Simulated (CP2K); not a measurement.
Runs of CP2K 2026.2 on GaAs. It takes space group F-43m (No. 216, cubic). Conventional cell: a = 5.654 Å, b = 5.654 Å, c = 5.654 Å, α = 90.00°, β = 90.00°, γ = 90.00°. As (site symmetry -43m) has 4 Ga at 2.45 Å as nearest neighbours. Around Ga (site symmetry -43m) lie 4 As at 2.45 Å. 

```tsv
task	potentials or basis	spin	k points reduced by the point group	ADDED_MOS	hirshfeld SHAPE_FUNCTION	VORONOI_RADII	points a segment of the path (NPOINTS)	gap on the mesh (eV)	pressure (GPa)
atomic charges	GTH_POTENTIALS As GTH-PBE-q5, Ga GTH-PBE-q13; SZV-MOLOPT-SR-GTH basis	off	yes	[4]	GAUSSIAN	COVALENT	-	(a)	6.9
atomic charges	POTENTIAL_UZH As GTH-PBE-q5, Ga GTH-PBE-q13; ccGRB-D basis	off	yes	[10]	GAUSSIAN	COVALENT	-	0.60	5.8
band structure	GTH_POTENTIALS As GTH-PBE-q5, Ga GTH-PBE-q13; DZVP-MOLOPT-SR-GTH basis	off	yes	[10]	-	-	10	0.50	4.2
band structure	GTH_SOC_POTENTIALS As GTH-PBE-q5, Ga GTH-PBE-q13; DZVP-MOLOPT-SR-GTH basis	SOC, no magnetisation	-	[10]	-	-	10	-	4.2
atomic charges	GTH_POTENTIALS As GTH-PBE-q5, Ga GTH-PBE-q13; DZVP-MOLOPT-SR-GTH basis	off	yes	[10]	GAUSSIAN	COVALENT	-	0.50	4.2
```

Alike in all rows: level PBE; cell as given; k mesh 8 × 8 × 8; smearing fermi-dirac 0.05 eV.

Question: Estimate the missing entries.

Answer: (a) 0.79.

Caveats: the basis of atomic orbitals isn't converged, which shifts pressures, moduli and gaps; the run breaks the cell's symmetry a little (some runs); a minimal basis gives rough bond lengths, pressures and levels (some runs).

A k mesh can miss the band edges, and rows without SOC leave out spin-orbit coupling on As, Ga.

Timing: 5 timed runs behind this (inputs of 2 atoms) took 7.6 to 38 s of wall time each (median 25 s), on one thread of Arm Neoverse V1. Of these: PBE band structure, 26 s; PBE band structure with spin-orbit coupling, 38 s. Launch command of the longest: `OMP_NUM_THREADS=1 cp2k.psmp -i gaas_bands.inp -o gaas_bands.out`. The times give a sense of scale, and aren't a controlled comparison. The hosts were shared with other jobs.
